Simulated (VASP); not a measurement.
**Ta3Sb: equation of state with PBE**

Ta3Sb:

```
Ta Sb
1.0
     5.26500    0.00000    0.00000
     0.00000    5.26500    0.00000
     0.00000    0.00000    5.26500
Ta Sb
6 2
Direct
  0.00000 0.50000 0.25000
  0.00000 0.50000 0.75000
  0.50000 0.25000 0.00000
  0.75000 0.00000 0.50000
  0.50000 0.75000 0.00000
  0.25000 0.00000 0.50000
  0.50000 0.50000 0.50000
  0.00000 0.00000 0.00000
```

```json
{"Program": "VASP 6.6.1", "Task": "equation of state", "Functional": "PBE", "Potentials or basis": "VASP PAW PBE potentials, release 64 (Ta_pv, Sb)", "Cutoff": "520 eV", "k mesh": "5 × 5 × 5", "Occupations": "fermi-dirac, width 0.05 eV", "Spin": "no spin polarisation", "Further INCAR settings": "ALGO = Normal; EDIFF = 1e-07; NBANDS = 48"}
```

* Equilibrium volume: 18.62 Å³/atom
* Bulk modulus: 186 GPa
* Pressure derivative of the bulk modulus: 4.4

Energy against volume, from the lowest point:
| volume (Å³/atom) | energy (meV/atom) |
| --- | --- |
| 17.149 | 78.19 |
| 17.514 | 42.52 |
| 17.879 | 18.35 |
| 18.243 | 4.53 |
| 18.608 | 0.00 |
| 18.973 | 3.81 |
| 19.338 | 15.14 |

All runs of the series together: 7.9 min on 1 thread of Intel(R) Xeon(R) Platinum 8488C (Sapphire Rapids), on a shared host.

The run has no spin-orbit coupling, so splittings on Sb, Ta are missing. Zero-point motion and thermal expansion aren't in these numbers.
